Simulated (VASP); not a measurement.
# CuI (P4/nmm) in VASP: a series of runs

Runs on CuI. Level: PBE. Tasks: single point.

Everything below comes from runs of VASP 6.6.1. Logs are shortened: lines on timing, memory, paths and dates and some standing lists are left out, and cuts for length are marked.

## (1) Starting point

It takes space group P4/nmm (No. 129, tetragonal). Conventional cell: a = 4.090 Å, b = 4.090 Å, c = 6.551 Å, α = 90.00°, β = 90.00°, γ = 90.00°. I (site symmetry 4mm) is surrounded by 4 Cu at 2.65 Å. Cu (site symmetry -4m2) is surrounded by 4 I at 2.65 Å and 4 Cu at 2.89 Å.

Measurements of this composition are mostly on another form, of space group No. 216.

## (2) Single point, PBE

The input, INCAR:

```
SYSTEM = CuI
PREC     = Accurate       ! precision mode
ENCUT    = 460            ! plane-wave cutoff, eV
EDIFF    = 1E-4           ! SCF threshold, eV
ISMEAR   = 0              ! smearing method
SIGMA    = 0.05           ! smearing width, eV
LREAL    = .False.        ! projectors in reciprocal space
LASPH    = .True.         ! aspherical terms in the spheres
NELM     = 100            ! most SCF steps
ALGO     = Normal         ! electronic algorithm
ISIF     = 2              ! what is computed and relaxed
LWAVE    = .False.        ! write WAVECAR
LCHARG   = .False.        ! write CHGCAR
GGA      = PE             ! functional
NBANDS   = 26             ! bands
ADDGRID  = .False.
```

The input, KPOINTS:

```
Automatic mesh
0
Gamma
  3 3 2
  0 0 0
```

The input, POSCAR:

```
CuI
1.0
    4.0901961900      0.0000000000      0.0000000000
    0.0000000000      4.0901961900      0.0000000000
    0.0000000000      0.0000000000      6.5514580400
I Cu
2 2
Direct
    0.0121840000      0.4757450000      0.7465020000
    0.5096310000     -0.0232460000      0.2621510000
    0.0134950000     -0.0089700000     -0.0003610000
    0.4915550000      0.5177940000      0.0062190000
```

Potentials or basis: VASP PAW PBE potentials, release 64 (I, Cu).

Started as:

```
> cat potpaw_PBE.64/I/POTCAR potpaw_PBE.64/Cu/POTCAR > POTCAR
> mpirun -np 1 vasp_std > vasp.out
```

OUTCAR:

```text
SYSTEM = CuI
   PREC = Accurate
   ENCUT = 460
   EDIFF = 1E-4
   ISMEAR = 0
   LREAL = .False.
   LASPH = .True.
   NELM = 100
   ISIF = 2
   GGA = PE

 Found     10 irreducible k-points:

 Following reciprocal coordinates:
            Coordinates               Weight
  0.000000  0.000000  0.000000      1.000000
  0.333333  0.000000  0.000000      2.000000
  0.000000  0.333333  0.000000      2.000000
  0.333333  0.333333  0.000000      2.000000
 -0.333333  0.333333  0.000000      2.000000
  0.000000  0.000000  0.500000      1.000000
   k-points           NKPTS =     10   k-points in BZ     NKDIM =     10   number of bands    NBANDS=     26
   number of dos      NEDOS =    301   number of ions     NIONS =      4
   total plane-waves  NPLWV =  43200
   dimension x,y,z NGX =    30 NGY =   30 NGZ =   48
   dimension x,y,z NGXF=    60 NGYF=   60 NGZF=   96
   ions per type =               2   2
   NGX,Y,Z   is equivalent  to a cutoff of  12.19, 12.19, 12.18 a.u.
   NGXF,Y,Z  is equivalent  to a cutoff of  24.39, 24.39, 24.36 a.u.
 SYSTEM =  CuI
   PREC   = accura    normal or accurate (medium, high low for compatibility)
   ISTART =      0    job   : 0-new  1-cont  2-samecut
   ICHARG =      2    charge: 1-file 2-atom 10-const
   ISPIN  =      1    spin polarized calculation?
   LNONCOLLINEAR =      F non collinear calculations
   LSORBIT =      F    spin-orbit coupling
   LASPH  =      T    aspherical Exc in radial PAW
   ENCUT  =  460.0 eV  33.81 Ry    5.81 a.u.   7.15  7.15 11.46*2*pi/ulx,y,z
   NELM   =    100;   NELMIN=  2; NELMDL= -5     # of ELM steps
   EDIFF  = 0.1E-03   stopping-criterion for ELM
   LREAL  =      F    real-space projection
   EDIFFG = 0.1E-02   stopping-criterion for IOM
   NSW    =      0    number of steps for IOM
   IBRION =     -1    ionic relax: 0-MD 1-quasi-New 2-CG
   NFREE  =      0    steps in history (QN), initial steepest desc. (CG)
   ISIF   =      2    stress and relaxation
   ISYM   =      2    0-nonsym 1-usesym 2-fastsym
   POTIM  = 0.5000    time-step for ionic-motion
   TEBEG  =    0.0;   TEEND  =   0.0 temperature during run
   PSTRESS=    0.0 pullay stress
   NELECT =      36.0000    total number of electrons
   NUPDOWN=      -1.0000    fix difference up-down
   EMIN   =  10.00;   EMAX   =-10.00  energy-range for DOS
   EFERMI =   0.00;   METHOD = LEGACY
   ISMEAR =     0;   SIGMA  =   0.05  broadening in eV -4-tet -1-fermi 0-gaus
   EFERMI_NEDOS =   21; number of points for ismear=-14 and -15
   IALGO  =     38    algorithm
   IMIX   =      4    mixing-type and parameters
     AMIX     =   0.40;   BMIX     =  1.00
     AMIX_MAG =   1.60;   BMIX_MAG =  1.00
  volume/ion in A,a.u.               =      27.40       184.91
  Fermi-wavevector in a.u.,A,eV,Ry     =   1.129536  2.134514 17.359028  1.275853
  Thomas-Fermi vector in A             =   2.266230
   LORBIT       =      0    0 simple, 1 ext, 2 COOP (PROOUT), +10 PAW based schemes
   GGA     = PE    functional components
   LHFCALC =     F    Hartree Fock is set to
   AEXX    =    0.0000 exact exchange contribution
   IVDW    =     0    specifies the selected vdW correction
   LEPSILON=     F    determine dielectric tensor
   LRPA    =     F    only Hartree local field effects (RPA)
 non-spin polarized calculation
 Gauss-broadening in eV      SIGMA  =   0.05
  energy-cutoff  :      460.00
  volume of cell :      109.60
 maximum number of plane-waves:      2466
 NGX is ok and might be reduce to    30
   NGX = 15   NGY = 15   NGZ = 23

 number of electron      36.0000009 magnetization

 Free energy of the ion-electron system (eV)
  ---------------------------------------------------
  ext. energy  EPLUGINS =         0.00000000
  ---------------------------------------------------
  free energy    TOTEN  =       -10.90779272 eV

  energy without entropy =      -10.90779272  energy(sigma->0) =      -10.90779272

 E-fermi :   4.6784     XC(G=0):  -8.9685

 val. band max:        4.4063342210   @ k =   0.0000   0.0000   0.0000
 cond. band min:       6.0729920363   @ k =   0.0000   0.0000   0.0000
 fundamental gap:      1.6666578153
 Fermi energy:         4.6783978841

 k-point     1 :       0.0000    0.0000    0.0000
  band No.  band energies     occupation
      1      -9.4545      2.00000
      2      -8.7667      2.00000
      3      -1.3537      2.00000
      4       0.6283      2.00000
      5       0.8414      2.00000
      6       0.8888      2.00000
      7       1.1136      2.00000
      8       1.2300      2.00000
      9       1.7863      2.00000
     10       2.4347      2.00000
     11       2.5767      2.00000
     12       2.8916      2.00000
     13       3.0224      2.00000
     14       3.0822      2.00000
     15       3.2420      2.00000
     16       3.6300      2.00000
     17       4.3807      2.00000
     18       4.4063      2.00000
     19       6.0730      0.00000
     20       7.4619      0.00000
     21       7.7551      0.00000
     22       9.4020      0.00000
     23       9.4976      0.00000
     24       9.5279      0.00000
     25      12.8402      0.00000
     26      13.1619      0.00000

 k-point     2 :       0.3333    0.0000    0.0000
  band No.  band energies     occupation
      1      -9.1043      2.00000
      2      -8.7325      2.00000
      3      -0.7864      2.00000
      4      -0.2836      2.00000
      5       0.0116      2.00000
      6       0.6323      2.00000
      7       0.9531      2.00000
      8       1.1236      2.00000
      9       2.0423      2.00000
     10       2.3810      2.00000
     11       2.4314      2.00000
     12       2.6075      2.00000
     13       2.6513      2.00000
     14       2.7261      2.00000
     15       3.3882      2.00000
     16       3.4609      2.00000
     17       3.6592      2.00000
     18       4.2199      2.00000
     19       7.6713      0.00000
     20       7.8318      0.00000
     21       8.5744      0.00000
     22      10.1497      0.00000
     23      10.3347      0.00000
     24      11.1422      0.00000
     25      11.4386      0.00000
     26      11.8356      0.00000

 k-point     3 :       0.0000    0.3333    0.0000
  band No.  band energies     occupation
      1      -9.1014      2.00000
      2      -8.7297      2.00000
      3      -0.7972      2.00000
      4      -0.3289      2.00000
      5      -0.0071      2.00000
      6       0.6594      2.00000
      7       0.9818      2.00000
      8       1.1800      2.00000
      9       2.0794      2.00000
     10       2.3617      2.00000
     11       2.4002      2.00000
     12       2.5970      2.00000
     13       2.6563      2.00000
     14       2.7264      2.00000
     15       3.3766      2.00000
     16       3.4478      2.00000
     17       3.6022      2.00000
     18       4.2118      2.00000
     19       7.6561      0.00000
     20       7.8710      0.00000
     21       8.6730      0.00000
     22      10.1576      0.00000
     23      10.3351      0.00000
     24      11.1385      0.00000
     25      11.4202      0.00000
     26      11.7780      0.00000

 k-point     4 :       0.3333    0.3333    0.0000
  band No.  band energies     occupation
      1      -8.8185      2.00000
      2      -8.6185      2.00000
      3      -0.7592      2.00000
      4      -0.6281      2.00000
      5       0.1510      2.00000
      6       0.6493      2.00000
      7       0.7905      2.00000
      8       0.8351      2.00000
      9       2.1075      2.00000
     10       2.2190      2.00000
     11       2.2457      2.00000
     12       2.3153      2.00000
     13       2.6459      2.00000
     14       2.7276      2.00000
     15       3.1402      2.00000
     16       3.2264      2.00000
     17       3.3606      2.00000
     18       3.4775      2.00000
     19       7.3254      0.00000
     20       7.8203      0.00000
     21       8.1662      0.00000
     22       8.2669      0.00000
     23      11.8881      0.00000
     24      12.4705      0.00000
     25      12.5533      0.00000
     26      12.7603      0.00000

 k-point     5 :      -0.3333    0.3333    0.0000
  band No.  band energies     occupation
      1      -8.8206      2.00000
      2      -8.6162      2.00000
      3      -0.7556      2.00000
      4      -0.6392      2.00000
      5       0.1707      2.00000
      6       0.6187      2.00000
      7       0.7612      2.00000
      8       0.8924      2.00000
      9       2.1092      2.00000
     10       2.2024      2.00000
     11       2.2365      2.00000
     12       2.3516      2.00000
     13       2.6381      2.00000
     14       2.7108      2.00000
     15       3.1270      2.00000
     16       3.2538      2.00000
     17       3.3321      2.00000
     18       3.4914      2.00000
     19       7.3271      0.00000
     20       7.8423      0.00000
     21       8.1753      0.00000
     22       8.2261      0.00000
     23      11.8963      0.00000
     24      12.4876      0.00000
     25      12.5697      0.00000
     26      12.7723      0.00000

 k-point     6 :       0.0000    0.0000    0.5000
  band No.  band energies     occupation
      1      -9.2729      2.00000
      2      -8.9919      2.00000
      3      -0.7045      2.00000
      4      -0.0433      2.00000
      5       0.7316      2.00000
      6       0.7732      2.00000
      7       1.2657      2.00000
      8       1.3933      2.00000
      9       1.7859      2.00000
     10       2.5226      2.00000
     11       2.5858      2.00000
     12       2.8920      2.00000
     13       3.0534      2.00000
     14       3.0929      2.00000
     15       3.1729      2.00000
     16       3.2433      2.00000
     17       4.1051      2.00000
     18       4.1264      2.00000
     19       7.6410      0.00000
     20       7.7132      0.00000
     21       7.9233      0.00000
     22       8.8915      0.00000
     23      10.1081      0.00000
     24      10.1803      0.00000
     25      10.4793      0.00000
     26      11.8545      0.00000

 [... further k-points ...]

------------------------ aborting loop because EDIFF is reached ----------------------------------------

  FORCE on cell =-STRESS in cart. coord.  units (eV):
  Direction    XX          YY          ZZ          XY          YZ          ZX
  --------------------------------------------------------------------------------------
  -------------------------------------------------------------------------------------
  Total        0.8813184      1.4387390      0.8790138      0.0153069      0.4689533      0.4079826
  in kB       12.8830044     21.0313113     12.8493165      0.2237545      6.8551024      5.9638399
  external PRESSURE =      15.5878774 kB  Pullay stress =       0.0000000 kB

 VOLUME and BASIS-vectors are now :
 -----------------------------------------------------------------------------
  energy-cutoff  :      460.00
  volume of cell :      109.60
      direct lattice vectors                 reciprocal lattice vectors
     4.090196190  0.000000000  0.000000000     0.244487050  0.000000000  0.000000000
     0.000000000  4.090196190  0.000000000     0.000000000  0.244487050  0.000000000
     0.000000000  0.000000000  6.551458040     0.000000000  0.000000000  0.152637778

 POSITION                                       TOTAL-FORCE (eV/Angst)
 -----------------------------------------------------------------------------------
      0.04983      1.94589      4.89068        -0.157962      0.035079     -0.233267
      2.08449      3.99512      1.71747         0.093120      0.321604      0.275603
      0.05520      4.05351      6.54909        -0.049267     -0.075439      0.108673
      2.01056      2.11788      0.04074         0.114110     -0.281244     -0.151009
 -----------------------------------------------------------------------------------
    total drift:                               -0.000803      0.001591     -0.000335

  FREE ENERGIE OF THE ION-ELECTRON SYSTEM (eV)
  ---------------------------------------------------
  free  energy   TOTEN  =       -10.9077927166 eV

  energy  without entropy=      -10.9077927166  energy(sigma->0) =      -10.90779272
```

It took 13 s on 1 thread of AMD EPYC 9R45 (Zen 5), shared host; peak memory 0.16 GiB.

The run converged, but some of its settings lie outside the range that counts as converged, so its numbers aren't taken as properties of the crystal.

What came out:

* Free energy: -10.9078 eV
* Pressure: 1.6 GPa
* Largest force: 0.434 eV/Å
* Band gap on the k mesh: 1.67 eV, direct

Caveat: the k mesh is coarse (spacing up to 0.51 Å⁻¹), so the values aren't converged; spin-orbit coupling is left out, which moves the levels of the heavy elements.

## (3) Single point, PBE

INCAR: that of step 2 with these lines changed.

```diff
@@ -3,3 +3,3 @@
 ENCUT    = 460            ! plane-wave cutoff, eV
-EDIFF    = 1E-4           ! SCF threshold, eV
+EDIFF    = 1E-5           ! SCF threshold, eV
 ISMEAR   = 0              ! smearing method
```

KPOINTS is that of step 2.

The input, POSCAR:

```
CuI
1.0
    4.0901961900      0.0000000000      0.0000000000
    0.0000000000      4.0901961900      0.0000000000
    0.0000000000      0.0000000000      6.5514580400
I Cu
2 2
Direct
    0.0000000000      0.5000000000      0.7430343600
    0.5000000000      0.0000000000      0.2569656400
    0.0000000000      0.0000000000      0.0000000000
    0.5000000000      0.5000000000      0.0000000000
```

Potentials or basis: VASP PAW PBE potentials, release 64 (I, Cu).

Started as:

```
> cat potpaw_PBE.64/I/POTCAR potpaw_PBE.64/Cu/POTCAR > POTCAR
> mpirun -np 1 vasp_std > vasp.out
```

Wall time 10 s (1 thread of AMD EPYC 9R45 (Zen 5), shared host); peak memory 0.16 GiB.

The run converged, but some of its settings lie outside the range that counts as converged, so its numbers aren't taken as properties of the crystal.

What came out:

```
Free energy            : -10.9374 eV
Pressure               : 1.9 GPa
Largest force          : 0.199 eV/Å
Band gap on the k mesh : 1.62 eV, direct
```

Caveat: the k mesh is coarse (spacing up to 0.51 Å⁻¹), so the values aren't converged; spin-orbit coupling is left out, which moves the levels of the heavy elements; this functional lacks dispersion, which binds the layers, so the pressure and a relaxed spacing across them are unreliable.

## (4) Single point, PBE

INCAR is that of step 3.

KPOINTS is that of step 3.

The input, POSCAR:

```
CuI
1.0
    4.0901961900      0.0000000000      0.0000000000
    0.0000000000      4.0901961900      0.0000000000
    0.0000000000      0.0000000000      6.5514580400
I Cu
2 2
Direct
    0.0121840000      0.4757450000      0.7465020000
    0.5096310000     -0.0232460000      0.2621510000
    0.0134950000     -0.0089700000     -0.0003610000
    0.4915550000      0.5177940000      0.0062190000
```

Started as:

```
> cat potpaw_PBE.64/I/POTCAR potpaw_PBE.64/Cu/POTCAR > POTCAR
> mpirun -np 1 vasp_std > vasp.out
```

Wall time 16 s (1 thread of AMD EPYC 9R45 (Zen 5), shared host); peak memory 0.16 GiB.

The run converged, but some of its settings lie outside the range that counts as converged, so its numbers aren't taken as properties of the crystal.

What came out:

```yaml
Free_energy: -10.9078 eV
Pressure: 1.8 GPa
Largest_force: 0.431 eV/Å
Band_gap_on_the_k_mesh: 1.67 eV, direct
```

Caveat: the k mesh is coarse (spacing up to 0.51 Å⁻¹), so the values aren't converged; spin-orbit coupling is left out, which moves the levels of the heavy elements.
